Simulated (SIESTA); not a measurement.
Crystal: ErSi2.

```
Er Si
1.0
     4.07007    0.00000    0.00000
    -2.03504    3.52478    0.00000
     0.00000    0.00000    3.86153
Er Si
1 2
Direct
  0.00000 0.00000 0.00000
  0.33333 0.66667 0.50000
  0.66667 0.33333 0.50000
```

The cell comes from a database or a generator and needn't be the stable form of this composition.

Base run:

```yaml
Program: SIESTA 5.4.2
Functional: PBEsol
Potentials_or_basis: PseudoDojo 0.4 standard with PseudoDojo 3+ lanthanides (4f in the core) (PBE and PBEsol files)
Basis: TZP (energy shift 0.003 Ry; two zetas on semicore shells)
Grid_cutoff: 800 Ry
Energy_shift: 0.003 Ry
k_mesh: 8 × 8 × 7
Occupations: fermi-dirac, width 0.05 eV
Spin: collinear spin, ferromagnetic start
Starting_moments: "[3.0, 0.0, 0.0] μB"
```

Its results: band gap on the k mesh none (metal or under the smearing width); pressure -2.0 GPa; net moment 0.00 μB per cell.

Question: After a change of settings the same cell gave: band gap on the k mesh none (metal or under the smearing width); pressure 5.4 GPa; net moment 0.00 μB per cell. Which change was it?
A. basis from TZP (energy shift 0.003 Ry; two zetas on semicore shells) to DZP (energy shift 0.003 Ry; two zetas on semicore shells)
B. basis from TZP (energy shift 0.003 Ry; two zetas on semicore shells) to SZ (energy shift 0.003 Ry)
C. basis from TZP (energy shift 0.003 Ry; two zetas on semicore shells) to SZP (energy shift 0.003 Ry)
D. basis from TZP (energy shift 0.003 Ry; two zetas on semicore shells) to DZ (energy shift 0.003 Ry; two zetas on semicore shells)

Answer: D.

Caveats: the magnetic or orbital state may not be the lowest; the potentials were made for another functional, which shifts forces and pressure; short orbitals over semicore shells can move pressures by several GPa; spin-orbit coupling is left out, which moves the levels of the heavy elements; the 4f electrons are frozen in the core as for a trivalent ion, so they carry no moment and show no levels; the basis of atomic orbitals isn't converged, which shifts pressures, moduli and gaps; the basis has no polarisation orbitals (some runs).

Timing: 6 timed runs behind this (PBEsol band structure; inputs of 3 atoms) took 44 s to 8 min of wall time each (median 3 min), on one thread of Intel Xeon 6975P-C (Granite Rapids). Launch command of the longest: `siesta < ErSi2.fdf > ErSi2.out 2>&1`. The hosts were shared with other jobs.
